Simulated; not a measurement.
AlGaAs2 (R3m), a sublattice moved along a line

The calculation used DFT PBEsol, scalar-relativistic, plane waves, PAW. The runs took a 420 eV cutoff, a Γ-centred 9×9×9 mesh and Gaussian smearing (0.05 eV). No spin polarisation. Energies are free energies at this smearing, counted from the undisturbed cell; pressure is positive in compression.

Zero of the scan (as given, not relaxed at this level; it stands at -0.1 GPa, and it needn't be the usual structure):

```yaml
crystal:
  lattice:
    - [2.00566, 1.15797, 6.54588]
    - [-2.00566, 1.15797, 6.54588]
    - [0.00000, -2.31594, 6.54588]
  atoms:
    - { symbol: Al, position: [0.99976, 0.99976, 0.99976] }
    - { symbol: Ga, position: [0.50013, 0.50013, 0.50013] }
    - { symbol: As, position: [0.12484, 0.12484, 0.12484] }
    - { symbol: As, position: [0.62527, 0.62527, 0.62527] }
```

Every As atom is moved by x along the Cartesian unit vector (0.000, 0.000, 1.000); the cell and all other atoms stay fixed.

```
  x (Å)  ΔE (meV/cell)
-0.5000         3899.4
-0.2500          739.2
 0.0000            0.0
 0.1250          121.8
 0.3750          802.1
```

Problem. Predict the pressure (GPa) at each point.

Solution.
```csv
x (Å),pressure (GPa)
-0.5000,12.8
-0.2500,2.2
0.0000,-0.1
0.1250,0.2
0.3750,2.0
```

Time and hardware: 5 of the runs behind this (PBEsol single point; inputs of 4 atoms) took 16 to 41 s of wall time each (median 18 s), on one thread of Intel Xeon Platinum 8488C (Sapphire Rapids), where recorded. Some hosts were shared, and the program was a development build.
